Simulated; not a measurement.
# Ca3TlN: where the heat goes in a short trajectory

All numbers below come from an electronic-structure code, DFT PBE, scalar-relativistic, plane waves, PAW. Cutoff 420 eV, shifted (0.5, 0.5, 0.5 steps) 2×2×2 k-points, Fermi–Dirac smearing of 0.052 eV. The mesh is coarse. Spin–orbit coupling is left out, which can shift energies with elements as heavy as these. No spin polarisation.

20 atoms start on the lattice sites below (V = 489.3 Å³, 1.01 times the source cell's; static pressure -0.41 GPa, largest force component 0.00 eV/Å) with velocities drawn for 600 K; Langevin thermostat aiming at the same temperature, fixed cell, 89 steps of 2 fs.

```
Ca Tl N
1.0
    -4.96412    4.96412    4.96412
     4.96412   -4.96412    4.96412
     4.96412    4.96412   -4.96412
Ca Tl N
12 4 4
Direct
  0.75000 0.75000 0.50000
  0.25000 0.25000 0.50000
  0.25000 0.75000 0.00000
  0.75000 0.25000 0.00000
  0.25000 0.50000 0.25000
  0.75000 0.00000 0.25000
  0.75000 0.50000 0.75000
  0.25000 0.00000 0.75000
  0.50000 0.75000 0.75000
  0.00000 0.25000 0.75000
  0.00000 0.75000 0.25000
  0.50000 0.25000 0.25000
  0.00000 0.50000 0.50000
  0.50000 0.00000 0.50000
  0.50000 0.50000 0.00000
  0.00000 0.00000 0.00000
  0.50000 0.50000 0.50000
  0.00000 0.00000 0.50000
  0.00000 0.50000 0.00000
  0.50000 0.00000 0.00000
```

```
t (fs) T (K) kinetic energy (meV/atom) potential energy over the first frame (meV/atom) P with the kinetic part (GPa)
   0.0    570                       73.7                                               0.0                          -0.09
  12.0    502                       64.9                                              14.0                           0.10
  24.0    409                       52.9                                              39.3                           0.44
  36.0    339                       43.9                                              45.3                           0.51
  48.0    413                       53.4                                              52.5                           0.74
  60.0    329                       42.5                                              52.2                           0.76
  72.0    367                       47.4                                              53.1                           0.81
  84.0    423                       54.7                                              52.4                           0.71
  96.0    515                       66.6                                              52.9                           0.55
 108.0    478                       61.8                                              58.6                           0.56
 120.0    470                       60.7                                              60.8                           0.70
 132.0    499                       64.5                                              64.3                           1.00
 144.0    530                       68.5                                              69.7                           1.19
 156.0    639                       82.6                                              55.8                           0.95
 168.0    635                       82.1                                              45.2                           0.70
```

T counts 3N degrees of freedom. Means over every step of the second half, not only the rows shown: T = 541 K, kinetic energy 69.9 meV/atom, potential energy 57.6 meV/atom, P = 0.80 GPa.

Q: Does the potential energy follow equipartition for harmonic vibrations?

A: In a harmonic crystal each vibration holds as much potential as kinetic energy on average; T is counted on all 3N degrees of freedom here, and the thermostat also drives the centre of mass, which has no potential energy, so the share is (N − 1)/N of the kinetic energy, 66.4 meV/atom. The run has 57.6, a ratio of 0.87. That is near one, as for a crystal vibrating about its sites. So short a run gives a rough mean. Electronic entropy is part of the potential energy at this smearing.

Q: Split the rise of pressure into the kinetic part and the rest. Can a thermal Grüneisen parameter be estimated?

A: The program counts the kinetic part as N k_B T/V = 0.31 GPa. The pressure lies 1.21 GPa over the static one in all, so the forces add 0.91 GPa. For a harmonic mode with ω ∝ V^(−γ) and an amplitude that scales with the cell, the forces add (2γ − 2/3)U/V, which needs no equipartition; when U equals the kinetic energy K, this and the kinetic part 2K/(3V) sum to the Mie–Grüneisen γE_th/V. With U = N × 57.6 meV, γ = 1/3 + V ΔP_forces/(2U) = 1.53, for harmonic vibrations a mean over the modes weighted by their potential energy, for uniform scaling of the cell (in a layered or otherwise anisotropic crystal this differs from γ under hydrostatic pressure). Most solids fall between 1 and 3, and tetrahedral, framework and layered ones often lower; anharmonic motion and pressure swings in a cell of 20 atoms make this value uncertain by tenths or more. The mean pressure differs by 0.3 GPa between the two halves of this window, worth 0.3 in γ, so slow motion isn't averaged out and the value is a rough guess.

Cost: 1 run of about 39 core-minutes (earlier runs that led there not counted), on Arm Neoverse V1 (shared hosts).